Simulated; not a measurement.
# From the elastic tensor of NbRu at 10 GPa (stress–strain coefficients) to moduli and sound speeds

Method: DFT PBEsol, scalar-relativistic, plane waves, PAW. Plane waves to 420 eV; Γ-centred k mesh 14×14×12; Fermi-Dirac smearing of 0.15 eV. No spin polarisation.

It takes space group P4/mmm (No. 123, tetragonal). The conventional cell has a = 2.992 Å, b = 2.992 Å, c = 3.339 Å, α = 90.00°, β = 90.00°, γ = 90.00°. Around Nb (site symmetry 4/mmm) lie 8 Ru at 2.69 Å and 4 Nb at 2.99 Å. Around Ru (site symmetry 4/mmm) lie 8 Nb at 2.69 Å and 4 Ru at 2.99 Å.

In a metal, frequencies and elastic constants depend on the k mesh and the smearing, soft modes and shear constants most. Other phases may be more stable at this pressure.

Relaxed-ion constants (GPa, on the Cartesian axes of the calculation):
C11 = 384.4, C12 = 238.5, C13 = 258.9, C22 = 384.4, C23 = 258.9, C33 = 372.7, C44 = 72.7, C55 = 72.7, C66 = 70.2 GPa; the others vanish.

Density 10.779 g/cm³; 2 atoms in 29.88 Å³.

The values that follow are for a polycrystal of randomly turned grains, by Hill's mean where one number stands.

With S = C⁻¹: B_V = (C11+C22+C33+2(C12+C13+C23))/9, G_V = (C11+C22+C33−C12−C13−C23+3(C44+C55+C66))/15, 1/B_R = S11+S22+S33+2(S12+S13+S23), 15/G_R = 4(S11+S22+S33−S12−S13−S23)+3(S44+S55+S66); Hill is their mean. Then v_l = √((B+4G/3)/ρ), v_t = √(G/ρ), v_m = [(2/v_t³+1/v_l³)/3]^(−1/3) and Θ = (ħ/k_B)·v_m·(6π²n/V)^(1/3) for n atoms in the volume V; E = 9BG/(3B+G), ν = (3B−2G)/(2(3B+G)) and A^U = 5G_V/G_R + B_V/B_R − 6.

```
Bulk modulus, Voigt / Reuss / Hill          : 294.9 / 294.8 / 294.8 GPa
Shear modulus, Voigt / Reuss / Hill         : 68.8 / 68.0 / 68.4 GPa
Young's modulus                             : 191 GPa
Poisson ratio                               : 0.392
Pugh ratio B/G                              : 4.31
Universal anisotropy index                  : 0.06
Longitudinal and transverse sound speeds    : 5985 and 2519 m/s
Debye temperature from the mean sound speed : 344 K
```

Cost: 1 run of about 2.7 core-minutes, on Arm Neoverse V2 (shared hosts).